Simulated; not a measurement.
Lattice dynamics at Γ of CaAlSiH (P3m1)

Perturbation theory with PBEsol in a PAW code on the PBEsol cell, ground state and force constants on a 6×6×6 mesh. No spin polarisation and no zero-point or thermal motion.

Space group P3m1 (No. 156), trigonal; conventional cell a = 4.127 Å, c = 4.535 Å, 16.72 Å³ an atom. Around Ca lie 3 H at 2.40 Å and 6 Si at 3.11–3.48 Å; around Al lie 1 H at 1.77 Å and 3 Si at 2.43 Å; around Si lie 3 Al at 2.43 Å and 6 Ca at 3.11–3.48 Å; around H lie 1 Al at 1.77 Å and 3 Ca at 2.40 Å.

```xyz
4
Lattice="4.1269 0.0000 0.0000 -2.0635 3.5740 0.0000 0.0000 0.0000 4.5352" Properties=species:S:1:pos:R:3 pbc="T T T"
Ca    0.0000    0.0000    4.5598
Al    2.0635    1.1913    2.1005
Si    0.0000    2.3827    2.5600
H     2.0635    1.1913    0.3340
```

Optical modes without the longitudinal term:
```json
{"ω (cm⁻¹)": "183", "degeneracy": "2", "IR intensity, summed over the level ((D/Å)²/amu)": "6.30"}
{"ω (cm⁻¹)": "184", "degeneracy": "1", "IR intensity, summed over the level ((D/Å)²/amu)": "8.06"}
{"ω (cm⁻¹)": "235", "degeneracy": "1", "IR intensity, summed over the level ((D/Å)²/amu)": "0.01"}
{"ω (cm⁻¹)": "445", "degeneracy": "2", "IR intensity, summed over the level ((D/Å)²/amu)": "26.09"}
{"ω (cm⁻¹)": "749", "degeneracy": "2", "IR intensity, summed over the level ((D/Å)²/amu)": "90.95"}
{"ω (cm⁻¹)": "1180", "degeneracy": "1", "IR intensity, summed over the level ((D/Å)²/amu)": "63.10"}
```

The zone-centre optical frequencies run from 183 to 1180 cm⁻¹, none imaginary (the rest of the zone wasn't tested). With the long-range field the highest mode reaches 1237 cm⁻¹. The program warns that the force constants, and all that is formed from them, aren't settled on this k mesh. Of the real levels 6 are infrared active, the strongest at 749 cm⁻¹.

ε∞: 15.96 along x and y, 14.66 along z. With the ions relaxed, ε⁰ is 23.7 in all directions. Born charges, averaged over directions: Ca +2.15, Al +2.06, Si -2.70, H -1.51 e.

For comparison, on the r2SCAN cell the mean ε∞ is 12.12 with r2SCAN (ground state on 6×6×4; least gap 0.63 eV), 14.06 with PBE.

Cost: 8 timed runs behind this took 13 s to 3.6 min of wall time each (median 33 s), on 2 threads of Arm Neoverse N1. Among them: PBE relaxation (4 atoms), 13 s; PBE band structure (4 atoms), 13 s; PBEsol relaxation (4 atoms), 17 s; r2SCAN single point (4 atoms), 29 s; r2SCAN relaxation (4 atoms), 38 s; PBEsol phonon run, 2.4 min. Launch command: `dft run input.yaml --threads 2 --pin off --max-ram 2211MiB --backend cpu --events-out ev --progress --plain --runs-dir out`. The times give a sense of scale, and aren't a controlled comparison. The hosts were shared with other jobs. The program was a development build.
